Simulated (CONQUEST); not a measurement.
## PRu under changes of volume

One of the cells (13.507 Å³/atom); the others are scaled copies at fixed shape and fractional positions:

```
Ru P
1.0
     3.18493    0.00000    0.00000
     0.00000    5.53339    0.00000
     0.00000    0.00000    6.13126
Ru P
4 4
Direct
  0.75000 0.01394 0.79288
  0.25000 0.98606 0.20712
  0.75000 0.51394 0.70712
  0.25000 0.48606 0.29288
  0.75000 0.81029 0.43414
  0.25000 0.18971 0.56586
  0.75000 0.31029 0.06586
  0.25000 0.68971 0.93414
```

The cell is a database's computed one.

| Quantity | Value |
| --- | --- |
| Program | CONQUEST 1.3 |
| Functional | PBE |
| Potentials or basis | PseudoDojo NC PBE, SZ, grid of 32 × 60 × 60 points |
| k mesh | 8 × 5 × 5 |
| Occupations | fermi-dirac, width 0.05 eV |
| Spin | no spin polarisation |

```tsv
volume (Å³/atom)	energy over the lowest point (meV/atom)	pressure (GPa)	largest force (eV/Å)
12.696	417.02	64.7	1.629
12.966	315.58	55.8	1.467
13.237	228.77	47.5	1.450
13.507	154.89	40.2	1.437
13.777	?	?	?
14.047	41.56	27.5	1.406
14.317	0.00	22.0	1.393
```

**Question.** What does the run at 13.777 Å³/atom give?

**Answer.** Energy over the lowest point 92.87 meV/atom; pressure 33.5 GPa; largest force 1.421 eV/Å.

Worked out: A Birch-Murnaghan fit of order 3 (a polynomial in V^(-2/3)) to the other rows has no minimum within the range. It gives 92.93 meV/atom at 13.777 Å³/atom, against the run's 92.87, and -dE/dV = 33.5 GPa, against 33.5.

Energies are extrapolated to zero smearing.

Caveats: the atomic basis is small; the basis of atomic orbitals isn't converged, which shifts pressures, moduli and gaps; forces of over 1 eV/Å show positions far from the minimum, so gaps and moduli don't describe the material at rest; the cell as given lies far from equilibrium (some runs).

Time and hardware: 7 timed runs behind this (PBE equation of state) took 27 to 34 s of wall time each (median 28 s), on one thread of AMD EPYC 9R45 (Zen 5). Launch command: `OMP_NUM_THREADS=1 Conquest`. The hosts were shared with other jobs.
